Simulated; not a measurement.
**DyClO: band structure with r2SCAN**

Crystal: DyClO.

```
CELL_PARAMETERS angstrom
3.91019 0.00000 0.00000
0.00000 3.91019 0.00000
0.00000 0.00000 6.72364
ATOMIC_POSITIONS crystal
Dy 0.50000 0.00000 0.83313
Dy 0.00000 0.50000 0.16687
Cl 0.50000 0.00000 0.37223
Cl 0.00000 0.50000 0.62777
O 0.50000 0.50000 0.00000
O 0.00000 0.00000 0.00000
```

The cell is a database's computed one.

```json
{
 "Program": "unnamed code",
 "Task": "band structure",
 "Functional": "r2SCAN",
 "Potentials or basis": "built-in PAW",
 "Cutoff": "500 eV (not typed: the program's choice for these potentials)",
 "k mesh": "7 × 7 × 4",
 "Occupations": "fermi-dirac, width 0.05 eV",
 "Spin": "collinear spin, ferromagnetic start",
 "Starting moments": "[5.0, 5.0, 0.0, 0.0, 0.0, 0.0] μB",
 "Path": "[[\"G\", \"X\", \"M\", \"G\", \"Z\", \"R\", \"A\", \"Z\"], [\"X\", \"R\"], [\"M\", \"A\"]]",
 "Points for each segment of the path": "14"
}
```

| Item | Value |
| --- | --- |
| Pressure | -1.2 GPa |
| Band gap on the k mesh | 1.13 eV, direct |
| Band gap along the path | 1.13 eV, direct |
| Net moment | 10.00 μB per cell |
| Absolute moment | 10.02 μB per cell |
| Site moments | Dy +4.90; Cl +0.00; O +0.03 μB |

Stress tensor (GPa, compression positive):
```
-1.13  0.00  0.00
 0.00 -1.13  0.00
 0.00  0.00 -1.26
```

Levels at the corners of the path, in eV from the valence-band top:
Spin up:
```tsv
point	band 34	band 35	band 36	band 37	band 38	band 39	band 40	band 41	band 42	band 43
Γ	-2.14	-2.14	-1.83	-1.27	-1.27	4.33	4.51	4.62	5.06	6.11
X	-2.58	-2.40	-2.40	-1.87	-1.87	4.80	4.80	5.10	5.10	6.17
M	-2.69	-1.84	-1.84	-1.64	-1.64	4.92	4.92	6.12	6.12	6.27
Γ	-2.14	-2.14	-1.83	-1.27	-1.27	4.33	4.51	4.62	5.06	6.11
Z	-2.18	-1.96	-1.96	-1.41	-1.41	4.70	5.06	5.45	5.98	5.99
R	-2.34	-2.18	-2.18	-1.58	-1.58	4.75	4.75	5.65	5.65	6.05
A	-2.36	-1.93	-1.93	-1.84	-1.84	5.80	5.80	5.81	5.81	6.25
Z	-2.18	-1.96	-1.96	-1.41	-1.41	4.70	5.06	5.45	5.98	5.99
X	-2.58	-2.40	-2.40	-1.87	-1.87	4.80	4.80	5.10	5.10	6.17
R	-2.34	-2.18	-2.18	-1.58	-1.58	4.75	4.75	5.65	5.65	6.05
M	-2.69	-1.84	-1.84	-1.64	-1.64	4.92	4.92	6.12	6.12	6.27
A	-2.36	-1.93	-1.93	-1.84	-1.84	5.80	5.80	5.81	5.81	6.25
```
Spin down:
```
point  band 26  band 27  band 28  band 29  band 30  band 31
    Γ    -0.25    -0.02    -0.02     1.15     1.16     1.72
    X    -0.26    -0.20    -0.20     1.31     1.31     1.71
    M    -0.28    -0.25    -0.25     1.51     1.51     1.64
    Γ    -0.25    -0.02    -0.02     1.15     1.16     1.72
    Z    -0.23     0.00     0.00     1.13     1.18     1.72
    R    -0.26    -0.19    -0.19     1.33     1.33     1.70
    A    -0.28    -0.25    -0.25     1.51     1.51     1.64
    Z    -0.23     0.00     0.00     1.13     1.18     1.72
    X    -0.26    -0.20    -0.20     1.31     1.31     1.71
    R    -0.26    -0.19    -0.19     1.33     1.33     1.70
    M    -0.28    -0.25    -0.25     1.51     1.51     1.64
    A    -0.28    -0.25    -0.25     1.51     1.51     1.64
```

Run time: 2.6 min on 2 threads of Intel(R) Xeon(R) Platinum 8488C (Sapphire Rapids) (shared host), peak memory 1.7 GiB.

Caveat: the magnetic or orbital state may not be the lowest; spin-orbit coupling is left out, which moves the levels of the heavy elements; without U or exact exchange the f levels are misplaced, which can close gaps and shift moments and volumes; the PAW data sets come from PBE, with cores solved anew for the run's functional, which leaves a small shift of forces and pressure. The state reached can hang on the start; a lower one may exist.
